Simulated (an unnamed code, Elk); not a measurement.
Rb: Kohn–Sham core eigenvalues

```xyz
1
Lattice="-2.8060 2.8060 2.8060 2.8060 -2.8060 2.8060 2.8060 2.8060 -2.8060" Properties=species:S:1:pos:R:3 pbc="T T T"
Rb    0.0000    0.0000    0.0000
```

The structure is an experimental refinement, used without relaxation.

All numbers below come from DFT, PBE, all-electron APW+lo, Dirac cores, scalar-relativistic bands (Elk 11.2.3 with local patches).

Settings: a Γ-centred 8×8×8 k mesh, Fermi–Dirac smearing of 0.0544 eV, R·Kmax = 8 on the mean sphere radius, lmax = 10, no spin polarisation; local orbitals for empty d or f shells were added to the species files; the unnamed code's LAPW agrees with Elk's plain run of this crystal in finding no gap (where the two part, Elk's levels and gaps are left out).

Levels are Kohn–Sham eigenvalues in eV below the Fermi level. Cores are solved by the Dirac equation on point nuclei, without Breit or QED terms; the bands are scalar-relativistic. These are initial-state values: measured binding energies are usually larger (except deep s levels of the heaviest atoms), while splittings and shifts carry over better.

Rb (sphere radius 2.60 bohr, 35.37 e inside): 1s 15025.2, 2s 2004.2, 2p1/2 1817.46, 2p3/2 1756.68, 3s 294.87, 3p1/2 227.98, 3p3/2 218.85, 3d3/2 101.85, 3d5/2 100.30

**Question.** What are the spin–orbit splittings of the core shells of Rb?

**Answer.** 2p 60.8 eV, 3p 9.1 eV, 3d 1.5 eV.

Wall times: unnamed code, 1.7 s on one thread (processor not recorded). Time covers all that its run computed. Some hosts were shared, and the unnamed code was a development build.
